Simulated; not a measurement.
# HgTe (Coloradoite) (F-43m): notebook

Runs on HgTe (Coloradoite). Level: r2SCAN. Tasks: single point, equation of state.

Program: an electronic-structure code. These are calculated values, not measurements. Logs are shortened: lines on timing, memory, paths and dates and some standing lists are left out, and cuts for length are marked.

### 1 The crystal as given

Symmetry: F-43m, No. 216, cubic system. The conventional cell has a = 6.429 Å, b = 6.429 Å, c = 6.429 Å, α = 90.00°, β = 90.00°, γ = 90.00°. Hg (site symmetry -43m) is surrounded by 4 Te at 2.78 Å. Te (site symmetry -43m) has 4 Hg at 2.78 Å as nearest neighbours.

### 2 Single point, r2SCAN, 31.22 Å³/atom (volume scaled by 0.94)

input.yaml reads:

```yaml
crystal:
  lattice:
    - [0.0, 3.1488795465, 3.1488795465]
    - [3.1488795465, 0.0, 3.1488795465]
    - [3.1488795465, 3.1488795465, 0.0]
  atoms:
    - { symbol: Hg, position: [0.0, 0.0, 0.0] }
    - { symbol: Te, position: [0.75, 0.75, 0.75] }
hamiltonian:
  xc: r2scan
  pseudopotentials: { kind: paw }
kpoints:
  mp_grid: { grid: [6, 6, 6] }
scf:
  occupations: { method: fermi_dirac, width: 0.05 }
output:
  forces: true
  stress: true
  eigenvalues: true
```

Potentials or basis: built-in PAW.

Command:

```bash
dft run input.yaml --threads 2 --pin off --max-ram 5632MiB --backend cpu --events-out ev --progress --plain --runs-dir out
```

The program printed:

```text
Warning: RAYON_NUM_THREADS=2 ignored (pool sized by the plan → 2); use --threads N
Engine: dft, aarch64-unknown-linux-gnu
Pseudopotentials: kind: paw
Pseudopotential: Hg, paw, valence charge 20, recommended cutoff 500 eV (meta_gga), Hg.paw
Pseudopotential: Te, paw, valence charge 16, recommended cutoff 500 eV (meta_gga), Te.paw
Functional definition: r2SCAN
  parameter k0 = 0.174
  parameter k1 = 0.065
  parameter a1 = 4.9479
  exchange = r2scan_x(k0 = k0, k1 = k1, a1 = a1)
  correlation = r2scan_c
Crystal: 2 atoms, lattice volume = 62.445 Å³
Basis set: ecut = 500 eV, 1591 PW (Γ), exchange–correlation on 144×144×144 points (64 copies of the dense FFT grid, shifted against one another)
Bands: 22, of which v1, the nominal top of the filled ones, is band 18 counted from 1 (17 counted from 0)
Symmetry: 24 space group operations
Space group: F-43m (ITA 216), of the structure as read, at distance tolerance 4.0e-5 Å
k-points: 16 of 216 (time reversal used)
Non-local potential: Hg, projectors of the file, l = 0: 3, l = 1: 2, l = 2: 2, l = 3: 1
Non-local potential: Te, projectors of the file, l = 0: 2, l = 1: 2, l = 2: 2, l = 3: 2
PAW form: soft (Blöchl's): semilocal exchange-correlation on the pseudo side does not see the compensation charge
PAW frozen core: Hg, regenerated for the run's functional (the file was generated under x = pbe(κ = 0.804, μ = 0.2195149727645171), c = pbe(β = 0.06672455060314922))
PAW frozen core: Te, regenerated for the run's functional (the file was generated under x = pbe(κ = 0.804, μ = 0.2195149727645171), c = pbe(β = 0.06672455060314922))
PAW one-centre angular grid: Hg, 590 points (default); XC on 160 Gauss nodes
PAW one-centre angular grid: Te, 590 points (default); XC on 160 Gauss nodes
Initial density: superposition of atomic densities (neutral atoms: chi_scale 0, normalization atom), corrected by the library's trained network
Initial wavefunctions: pseudopotential atomic-orbital guess
Functional: x = r2scan, c = r2scan; τ floored in thin density (d = 2e-4 eV/Å³)
SCF iter   1: F=—  HF=-20822.860931 eV  |F-HF|=—  |Δ(HF+E_count)|=         —  Δρ=6.05e-3  dr2=1.83e-2  dr2_τ=1.64e-2  ethr=1.77e-3  ⟨swp⟩=6.0  Hψ=1668  notcnv=0
preconditioner: auto → none  [insulator: Δε(μ)=0.936 eV  Ē_g=11.656 eV  σ=0.050 eV  W_gap=0.67  n_scr=14 (ndim 8)  ℏωp=19.9 eV  f_vac=0.160  D(μ)=0.12/eV (n_scr^D=0)  ε∞_Penn≈3.9]
SCF iter   2: F=—  HF=-20822.863866 eV  |F-HF|=—  |Δ(HF+E_count)|=   2.93e-3  Δρ=2.92e-3  dr2=2.78e-3  dr2_τ=1.24e-3  ethr=5.09e-5  ⟨swp⟩=2.4  Hψ=752  notcnv=0
SCF iter   3: F=—  HF=-20822.863540 eV  |F-HF|=—  |Δ(HF+E_count)|=   3.25e-4  Δρ=1.56e-3  dr2=3.71e-4  dr2_τ=7.70e-5  ethr=7.72e-6  ⟨swp⟩=2.0  Hψ=481  notcnv=0
SCF iter   4: F=—  HF=-20822.863732 eV  |F-HF|=—  |Δ(HF+E_count)|=   1.92e-4  Δρ=1.15e-4  dr2=6.07e-6  dr2_τ=1.10e-6  ethr=1.03e-6  ⟨swp⟩=2.0  Hψ=515  notcnv=0
SCF iter   5: F=—  HF=-20822.863736 eV  |F-HF|=—  |Δ(HF+E_count)|=   3.84e-6  Δρ=2.80e-5  dr2=2.13e-7  dr2_τ=2.80e-8  ethr=1.69e-8  ⟨swp⟩=2.0  Hψ=577  notcnv=0
SCF iter   6: F=-20822.863737 eV  HF=-20822.863736 eV  |F-HF|=9.66e-9  |Δ(HF+E_count)|=   2.40e-7  Δρ=7.33e-6  dr2=1.17e-8  dr2_τ=2.55e-9  ethr=2.78e-10  ⟨swp⟩=6.9  Hψ=1579  notcnv=0
SCF 1 converged in 6 iterations: F = -20822.863737 eV  dr2 = 1.17e-8
SCF converged after 6 iterations
Free energy (F): -20822.863737 eV
Harris-Foulkes:  -20822.863736 eV  (|F-HF|=9.66e-9)
Internal energy: -20822.862804 eV  (E = F + TS)
E sigma→0 (E₀):  -20822.863270 eV
Entropy (-TS):   -0.000933 eV (-0.466 meV/atom)
Fermi energy:    9.883836 eV
--- Per-component energies (eV) ---
  E_band       = -771.760138
  E_kinetic    = 786.109987
  E_local      = -4636.534062  (includes V_loc(G=0)·N_el)
  E_nonlocal   = -236.443469
  E_hartree    = 2271.177326
  E_xc         = -324.282272
  E_vxc        = -403.048112  (∫ρ·V_xc dr)
  E_paw        = -14657.798393  (= ΣΔE_a)
  E_vpaw       = -851.249523  (= ΣTr[D̂ρ^β])
  E_aug_tail   = 0.000334  (compensation charges beyond the density's cutoff)
  E_vtau       = 27.051506  (kinetic-family band-sum trace: ∫τ·v_τ [+ j·A + Jᵃ·Aᵃ] dr)
  E_ewald      = -4025.228181
  E_core_change = 0.135928  (= ΣΔE_core)
  E_smearing   = -0.000933  (= −TS)
  E_closure    = 0.000000  (closes the sum)
  Σ components = -20822.863737   (vs F -20822.863737, Δ=0.00e0)
--- Forces (eV/Å), atoms counted from 1 ---
  atom   1  Hg    -0.00000000    -0.00000000    -0.00000000
  atom   2  Te     0.00000000    -0.00000000     0.00000000
  max |Σ_I F_I| component: 7.40e-17 eV/Å
--- Stress (GPa, compression-positive) ---
        7.210701       0.000000      -0.000000
       -0.000000       7.210701       0.000000
        0.000000       0.000000       7.210701
  P = ⅓ Tr σ = 7.2107 GPa (72.107 kbar)
--- Band table (eV; the first three rows and the last of 16) ---
  k-point 0: bands = ["-107.7847", "-55.6296", "-55.6296", "-55.6296", "-27.9929", "-27.9929", "-27.9929", "-27.9778", "-27.9778", "-3.1838", "1.6760", "1.6760", "1.6760", "2.3505", "2.3505", "9.6573", "9.8479", "9.8479", "9.8479", "14.2596", "14.2596", "14.2596"]
  k-point 1: bands = ["-107.7846", "-55.6296", "-55.6296", "-55.6296", "-27.9931", "-27.9928", "-27.9928", "-27.9777", "-27.9777", "-3.0206", "1.7212", "1.7212", "1.7377", "2.3467", "2.3467", "7.4531", "9.4936", "9.4936", "10.9901", "14.4083", "14.6940", "14.6940"]
  k-point 2: bands = ["-107.7847", "-55.6298", "-55.6296", "-55.6296", "-27.9935", "-27.9926", "-27.9926", "-27.9775", "-27.9775", "-2.6677", "1.8004", "1.8004", "2.0789", "2.3581", "2.3581", "5.1010", "8.9096", "8.9096", "10.9347", "15.1277", "15.1277", "16.1931"]
  k-point 15: bands = ["-107.7847", "-55.6298", "-55.6297", "-55.6297", "-27.9939", "-27.9927", "-27.9922", "-27.9777", "-27.9770", "-2.2285", "1.9308", "2.0427", "2.1895", "2.3684", "3.1081", "3.6983", "6.7612", "6.9029", "12.9311", "13.6857", "16.8471", "16.9137"]
```

Wall time 3.4 s (2 threads of Arm Neoverse V1, shared host); peak memory 0.52 GiB.

What came out:

| Property | Result |
| --- | --- |
| Free energy | -20822.8637 eV |
| Pressure | 7.2 GPa |
| Band gap on the k mesh | none (metal or under the smearing width) |

Caveat: the PAW data sets come from PBE, with cores solved anew for the run's functional, which leaves a small shift of forces and pressure.

### 3 Single point, r2SCAN, 31.89 Å³/atom (volume scaled by 0.96)

Changes to input.yaml since step 2:

```diff
@@ -2,5 +2,5 @@
   lattice:
-    - [0.0, 3.1488795465, 3.1488795465]
-    - [3.1488795465, 0.0, 3.1488795465]
-    - [3.1488795465, 3.1488795465, 0.0]
+    - [0.0, 3.1710554852, 3.1710554852]
+    - [3.1710554852, 0.0, 3.1710554852]
+    - [3.1710554852, 3.1710554852, 0.0]
   atoms:
```

Potentials or basis: built-in PAW.

Command:

```bash
dft run input.yaml --threads 2 --pin off --max-ram 5632MiB --backend cpu --events-out ev --progress --plain --runs-dir out
```

Wall time 3.4 s (2 threads of Arm Neoverse V1, shared host); peak memory 0.52 GiB.

The run converged. Its results:

| Item | Value |
| --- | --- |
| Free energy | -20822.9173 eV |
| Pressure | 5.7 GPa |
| Band gap on the k mesh | none (metal or under the smearing width) |

Caveat: the PAW data sets come from PBE, with cores solved anew for the run's functional, which leaves a small shift of forces and pressure.

### 4 Single point, r2SCAN, 32.55 Å³/atom (volume scaled by 0.98)

Changes to input.yaml since step 3:

```diff
@@ -2,5 +2,5 @@
   lattice:
-    - [0.0, 3.1710554852, 3.1710554852]
-    - [3.1710554852, 0.0, 3.1710554852]
-    - [3.1710554852, 3.1710554852, 0.0]
+    - [0.0, 3.1929255244, 3.1929255244]
+    - [3.1929255244, 0.0, 3.1929255244]
+    - [3.1929255244, 3.1929255244, 0.0]
   atoms:
@@ -19 +19,5 @@
   eigenvalues: true
+  write_density: true
+  write_potential: true
+  elf: true
+  volumetric_format: npy
```

Command:

```bash
dft run input.yaml --threads 2 --pin off --max-ram 5632MiB --backend cpu --events-out ev --progress --plain --runs-dir out
```

Run time: 4.3 s. Hardware: 2 threads of Arm Neoverse V1, shared host; peak memory 0.52 GiB.

Results (log left out):

- Free energy: -20822.9592 eV
- Pressure: 4.4 GPa
- Band gap on the k mesh: none (metal or under the smearing width)

Caveat: the PAW data sets come from PBE, with cores solved anew for the run's functional, which leaves a small shift of forces and pressure.

### 5 Single point, r2SCAN, 33.22 Å³/atom

input.yaml reads:

```yaml
crystal:
  lattice:
    - [0.0, 3.2145, 3.2145]
    - [3.2145, 0.0, 3.2145]
    - [3.2145, 3.2145, 0.0]
  atoms:
    - { symbol: Hg, position: [0.0, 0.0, 0.0] }
    - { symbol: Te, position: [0.75, 0.75, 0.75] }
hamiltonian:
  xc: r2scan
  pseudopotentials: { kind: paw }
kpoints:
  mp_grid: { grid: [6, 6, 6] }
scf:
  occupations: { method: fermi_dirac, width: 0.05 }
output:
  forces: true
  stress: true
  eigenvalues: true
```

Command:

```bash
dft run input.yaml --threads 2 --pin off --max-ram 5632MiB --backend cpu --events-out ev --progress --plain --runs-dir out
```

Wall time 3.4 s (2 threads of Arm Neoverse V1, shared host); peak memory 0.52 GiB.

The run converged. Its results:

```
Free energy            : -20822.9907 eV
Pressure               : 3.2 GPa
Band gap on the k mesh : none (metal or under the smearing width)
```

Caveat: the PAW data sets come from PBE, with cores solved anew for the run's functional, which leaves a small shift of forces and pressure.

### 6 Single point, r2SCAN, 33.88 Å³/atom (volume scaled by 1.02)

Changes to input.yaml since step 5:

```diff
@@ -2,5 +2,5 @@
   lattice:
-    - [0.0, 3.2145, 3.2145]
-    - [3.2145, 0.0, 3.2145]
-    - [3.2145, 3.2145, 0.0]
+    - [0.0, 3.2357886999, 3.2357886999]
+    - [3.2357886999, 0.0, 3.2357886999]
+    - [3.2357886999, 3.2357886999, 0.0]
   atoms:
```

Potentials or basis: built-in PAW.

Command:

```bash
dft run input.yaml --threads 2 --pin off --max-ram 5632MiB --backend cpu --events-out ev --progress --plain --runs-dir out
```

It took 3.4 s on 2 threads of Arm Neoverse V1, shared host; peak memory 0.53 GiB.

Results (log left out):

- Free energy: -20823.0130 eV
- Pressure: 2.2 GPa
- Band gap on the k mesh: none (metal or under the smearing width)

Caveat: the PAW data sets come from PBE, with cores solved anew for the run's functional, which leaves a small shift of forces and pressure.

### 7 Single point, r2SCAN, 34.54 Å³/atom (volume scaled by 1.04)

Changes to input.yaml since step 6:

```diff
@@ -2,5 +2,5 @@
   lattice:
-    - [0.0, 3.2357886999, 3.2357886999]
-    - [3.2357886999, 0.0, 3.2357886999]
-    - [3.2357886999, 3.2357886999, 0.0]
+    - [0.0, 3.2568009036, 3.2568009036]
+    - [3.2568009036, 0.0, 3.2568009036]
+    - [3.2568009036, 3.2568009036, 0.0]
   atoms:
```

Command:

```bash
dft run input.yaml --threads 2 --pin off --max-ram 5632MiB --backend cpu --events-out ev --progress --plain --runs-dir out
```

Wall time 3.5 s (2 threads of Arm Neoverse V1, shared host); peak memory 0.53 GiB.

Results (log left out):

* Free energy: -20823.0271 eV
* Pressure: 1.2 GPa
* Band gap on the k mesh: none (metal or under the smearing width)

Caveat: the PAW data sets come from PBE, with cores solved anew for the run's functional, which leaves a small shift of forces and pressure.

### 8 Single point, r2SCAN, 35.21 Å³/atom (volume scaled by 1.06)

Changes to input.yaml since step 7:

```diff
@@ -2,5 +2,5 @@
   lattice:
-    - [0.0, 3.2568009036, 3.2568009036]
-    - [3.2568009036, 0.0, 3.2568009036]
-    - [3.2568009036, 3.2568009036, 0.0]
+    - [0.0, 3.2775454177, 3.2775454177]
+    - [3.2775454177, 0.0, 3.2775454177]
+    - [3.2775454177, 3.2775454177, 0.0]
   atoms:
```

Command:

```bash
dft run input.yaml --threads 2 --pin off --max-ram 5632MiB --backend cpu --events-out ev --progress --plain --runs-dir out
```

Run time: 3.6 s. Hardware: 2 threads of Arm Neoverse V1, shared host; peak memory 0.53 GiB.

Results (log left out):

- Free energy: -20823.0338 eV
- Pressure: 0.4 GPa
- Band gap on the k mesh: none (metal or under the smearing width)

Caveat: the PAW data sets come from PBE, with cores solved anew for the run's functional, which leaves a small shift of forces and pressure.

### 9 Equation of state, r2SCAN

Potentials or basis: built-in PAW.

This step only gathers the single runs of the series.

Results:

```
Equilibrium volume : 35.55 Å³/atom (rough: see the caveat)
Bulk modulus       : 40 GPa (rough)
```

Energy against volume, from the lowest point:
```tsv
volume (Å³/atom)	energy (meV/atom)
31.223	85.01
31.887	58.25
32.551	37.29
33.215	21.52
33.880	10.37
34.544	3.33
35.208	0.00
```

Caveat: the minimum lies near or beyond the end of the volumes run; the PAW data sets were made with another functional, which shifts forces and pressure a little.
